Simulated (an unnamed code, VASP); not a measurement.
# One calculation of Cu3O2, two programs

```
CELL_PARAMETERS angstrom
-2.02298 2.02298 3.67362
2.02298 -2.02298 3.67362
2.02298 2.02298 -3.67362
ATOMIC_POSITIONS crystal
Cu 0.00000 0.00000 0.00000
Cu 0.75000 0.25000 0.50000
Cu 0.25000 0.75000 0.50000
O 0.50000 0.00000 0.50000
O 0.00000 0.50000 0.50000
```

The cell comes from a database or a generator and needn't be the stable form of this composition.

Alike in both runs: functional LDA; k mesh 9 × 9 × 9; occupations fermi-dirac, width 0.05 eV; no spin polarisation.

|  | VASP | unnamed code |
| --- | --- | --- |
| version | VASP 6.6.1 | unnamed code |
| potentials or method | VASP PAW LDA potentials, release 64 (Cu, O) | unnamed-code PAW |
| plane-wave cutoff (eV) | 520 | 420 |
| valence electrons in the cell | 45 | 69 |
| task | single point | projected density of states |

```tsv
	VASP	unnamed code	unnamed code less VASP
gap on the k mesh at the Fermi level (eV)	none	none	-
pressure (GPa)	-10.8	-11.8	-1.02
largest component of the traceless stress (GPa)	4.65	5.56	+0.912
```

A gap of «none» marks a metal or a gap that the smearing closes. The two sets of potentials don't hold the same shells in valence.

Caveats: an odd number of electrons without spin polarisation forces a metal; a magnetic or distorted state may lie lower; the run has no spin polarisation; semilocal functionals often make such compounds metallic where correlation or magnetic order opens a gap, which also shifts bond lengths; the pressure holds a Pulay correction of +0.6 GPa for the finite cutoff (unnamed code); the PAW data sets come from PBE, with cores solved anew for the run's functional, which leaves a small shift of forces and pressure (unnamed code); the density of states is complete only up to the lowest level of the last band computed (unnamed code).

Time and hardware:

- unnamed code: 22 s of wall time on 2 threads of an Arm Neoverse V1, started by `dft run input.yaml --threads 2 --pin off --max-ram 5632MiB --backend cpu --events-out ev --progress --plain --runs-dir out`.

Each run was timed once on a host shared with other jobs, which can slow it. A time includes anything else that the run computed. The unnamed code was a development build.
